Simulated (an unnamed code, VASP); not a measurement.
## TiB: VASP beside the unnamed code

```
Ti B
1.0
     0.00000    2.05848    2.05848
     2.05848    0.00000    2.05848
     2.05848    2.05848    0.00000
Ti B
1 1
Direct
  0.75000 0.75000 0.75000
  0.00000 0.00000 0.00000
```

Change from the starting cell: volume scaled by 0.9405, crystal datasets.

Alike in both runs: task electric field gradients; functional PBE; k mesh 13 × 13 × 13; occupations fermi-dirac, width 0.05 eV; no spin polarisation.

|  | VASP | unnamed code |
| --- | --- | --- |
| version | VASP 6.6.1 | unnamed code |
| potentials or method | VASP PAW PBE potentials, release 64 (Ti_sv, B), cutoff 520 eV | all-electron PAW with datasets made for the crystal, scalar-relativistic |

The unnamed code gave:

* pressure (GPa): 149.0
* Vzz of the field gradient on the site that differs most (V/Å²): 0.0

Q: What did VASP give for the same quantities?

A: Pressure (GPa): 148.4; Vzz of the field gradient on the site that differs most (V/Å²): 0.0.

The unnamed code ran all-electron here, so the differences hold the error of VASP's frozen core and of both bases.

Caveats: the cell as given lies far from equilibrium; so large a pressure means that the cell lies far from this level's equilibrium, or that cutoff or potentials fall short (VASP).
